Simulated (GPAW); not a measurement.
# Cu3Sn in GPAW: convergence with plane-wave cutoff (eV)

Input of the first run (plane-wave cutoff (eV) 200); the others differ in this setting and in those tied to it:

run.py

```python
from ase.dft.bandgap import bandgap
from ase.io import read, write
from ase.units import GPa
from gpaw import GPAW, PW

atoms = read('Cu3Sn.xyz')

calc = GPAW(mode=PW(200),
            xc='RPBE',
            kpts={'size': (6, 6, 6), 'gamma': True},
            occupations={'name': 'fermi-dirac', 'width': 0.05},
            nbands=42,
            convergence={'density': 1e-05, 'energy': 1e-05},
            maxiter=100,
            txt='gpaw.txt')
atoms.calc = calc
energy = atoms.get_potential_energy()
forces = atoms.get_forces()
stress = atoms.get_stress()
calc.write('gs.gpw')
write('result.traj', atoms)
print(f'Energy: {energy:.6f} eV')
print('Forces (eV/A):')
print(forces.round(4))
print('Stress (GPa):', (stress / GPa).round(3))
print('Fermi level:', round(calc.get_fermi_level(), 4), 'eV')
print(f'Gap: {bandgap(calc)[0]:.4f} eV, direct: {bandgap(calc, direct=True)[0]:.4f} eV')
```

File Cu3Sn.xyz:

```xyz
4
Lattice="0.0000000000 3.0830250000 3.0830250000 3.0830250000 0.0000000000 3.0830250000 3.0830250000 3.0830250000 0.0000000000" Properties=species:S:1:pos:R:3 pbc="T T T"
Sn     0.0000000000      0.0000000000      0.0000000000
Cu     1.5415125000      1.5415125000      1.5415125000
Cu     4.6245375000      4.6245375000      4.6245375000
Cu     3.0830250000      3.0830250000      3.0830250000
```

Potentials or basis: the program's PAW data sets (release 1.2.1) made for this functional, pw.

Launch:

```sh
$ OMP_NUM_THREADS=1 python run.py
```

The cell comes from a database or a generator and needn't be the stable form of this composition.

Hardware: 1 thread of INTEL(R) XEON(R) PLATINUM 8581C CPU @ 2.30GHz (Emerald Rapids), with other jobs on the host.

| plane-wave cutoff (eV) | energy less the tightest run, at zero smearing (meV/atom) | pressure (GPa) | SCF cycles | CPU time (s) | peak memory (GiB) |
| --- | --- | --- | --- | --- | --- |
| 200 | 2103.85 | -114.65 | 12 | 6.8 | 0.14 |
| 250 | 521.56 | -7.55 | 11 | 7.3 | 0.14 |
| 300 | 392.95 | 0.94 | 11 | 11 | 0.15 |
| 350 | 291.29 | -2.11 | 12 | 11 | 0.16 |
| 400 | 165.46 | -2.23 | 12 | 17 | 0.16 |
| 500 | 40.42 | 3.07 | 12 | 20 | 0.18 |
| 600 | 31.11 | 4.19 | 12 | 20 | 0.19 |
| 800 | 7.82 | 3.78 | 12 | 35 | 0.24 |
| 1000 | 0.00 | 4.29 | 12 | 35 | 0.27 |

Not settled before the last step: the energy (to 1 meV/atom), the pressure (to 0.1 GPa). The tightest run that finished is the yardstick and may itself not be fully converged.

Caveat, for the tightest run too: with these Cu and Au data sets, volumes or pressures lay over 1.5 % or 2 GPa off other programs in two to four cells of ten.
